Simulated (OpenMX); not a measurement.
Crystal: BeCo.

```
Co Be
1.0
     2.60600    0.00000    0.00000
     0.00000    2.60600    0.00000
     0.00000    0.00000    2.60600
Co Be
1 1
Direct
  0.50000 0.50000 0.50000
  0.00000 0.00000 0.00000
```

| Quantity | Value |
| --- | --- |
| Program | OpenMX 3.8.5 |
| Task | single point |
| Functional | PBE |
| Potentials or basis | OpenMX 2013 PBE set, Co6.0H-s3p2d2, Be7.0-s2p2, grid cutoff 500 Ry |
| k mesh | 11 × 11 × 11 |
| Occupations | fermi-dirac, width 0.05 eV |
| Spin | collinear spin, ferromagnetic start |
| Starting moments | [2.0, 0.0] μB |

On this cell: pressure 0.5 GPa; largest force zero by symmetry; net moment 0.42 μB per cell; site moments Co +0.47; Be -0.05 μB; band gap on the k mesh none (metal or under the smearing width).

The same run follows on a disturbed copy (atoms moved at random, drawn with an rms of 0.05 Å):

```xyz
2
Lattice="2.6060 0.0000 0.0000 0.0000 2.6060 0.0000 0.0000 0.0000 2.6060" Properties=species:S:1:pos:R:3 pbc="T T T"
Co    1.2954    1.3129    1.3238
Be   -0.0253   -0.0010   -0.0291
```

What changes?

The energy (extrapolated to zero smearing) moves by +5.9 meV/atom; pressure 0.8 GPa; largest force 0.439 eV/Å; net moment 0.42 μB per cell; site moments Co +0.47; Be -0.05 μB; band gap on the k mesh none (metal or under the smearing width).

Forces in eV/Å, atoms in the order of the input:
```
Co  -0.144 -0.093 -0.391
Be   0.144  0.089  0.405
```

Caveats: the basis of atomic orbitals isn't converged, which shifts pressures, moduli and gaps.

Cost: two timed runs behind this (PBE single point; inputs of 2 atoms) needed 7.8 min of wall time each, on one thread of Intel Xeon Platinum 8259CL (Skylake/Cascade Lake). Launch command: `openmx BeCo.dat -nt 1 > BeCo.std`. The hosts were shared, so the times are rough.
